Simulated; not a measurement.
Level of theory: DFT PBE, scalar-relativistic, plane waves, PAW. Settings: cutoff 420 eV, Γ-centred meshes spaced at most about 0.3 Å⁻¹, and about 0.25 Å⁻¹ or finer for metals (2π included), Gaussian smearing. No spin polarisation.

Each guess is relaxed in cell and atoms at zero pressure, on a coarse mesh first where it starts far from rest and then on a converged one. The steps can't lower the symmetry of the start, but it can rise. Energies are static (0 K, no zero-point motion).

This guess for AlBW isn't its lowest structure:

```xyz
3
Lattice="3.6284 0.0000 0.0000 0.0000 3.6284 0.0000 0.0000 0.0000 2.9965" Properties=species:S:1:pos:R:3 pbc="T T T"
Al    1.8142    1.8142    0.0000
B     1.8142    1.8142    1.4982
W     0.0000    0.0000    1.4982
```

Question: What does it relax into?

Answer: P4/mmm at 13.1 Å³/atom → P4/mmm at 13.2 Å³/atom. Conventional cell: a = 3.087 Å, c = 4.152 Å. Al is surrounded by 2 B at 2.08 Å and 8 W at 3.01 Å; B is surrounded by 2 Al at 2.08 Å and 4 W at 2.18 Å; around W lie 4 B at 2.18 Å, 8 Al at 3.01 Å and 4 W at 3.09 Å.

```
Al B W
1.0
     3.08731    0.00000    0.00000
     0.00000    3.08731    0.00000
     0.00000    0.00000    4.15245
Al B W
1 1 1
Direct
  0.50000 0.50000 0.00000
  0.50000 0.50000 0.50000
  0.00000 0.00000 0.50000
```

Question: How far does this end lie above the lowest form of AlBW relaxed in the same way, and what is that form?

Answer: It lies 0.48 eV/atom above the lowest of the 6 forms computed, a structure that the Crystallography Open Database (COD) lists. Space group Cmcm (No. 63), orthorhombic, a = 3.220 Å, b = 13.993 Å, c = 3.122 Å. Around Al lie 1 B at 2.32 Å, 4 Al at 2.64 Å, 4 W at 2.72 Å and 1 W at 2.94 Å; B is surrounded by 2 B at 1.83 Å, 1 Al at 2.32 Å and 6 W at 2.37–2.38 Å; W has 6 B at 2.37–2.38 Å, 4 Al at 2.72 Å, 1 Al at 2.94 Å and 6 W at 2.97–3.22 Å. That form has 11.7 Å³/atom and no gap on its mesh, nor has the guess's end. Counting B atoms around Al and W (those within 1.25 times the shortest such distance or 1.15 times the sum of covalent radii), the guess's end has Al 2, W 4 and the lowest form has Al 1, W 6. The lowest form holds B–B chains (shortest 1.83 Å); in the guess's end the shortest B–B distance is 3.09 Å.

These runs have no spin–orbit coupling, which can matter for W.

Some types were kept out of the candidates beforehand, so the set may lack a known form.
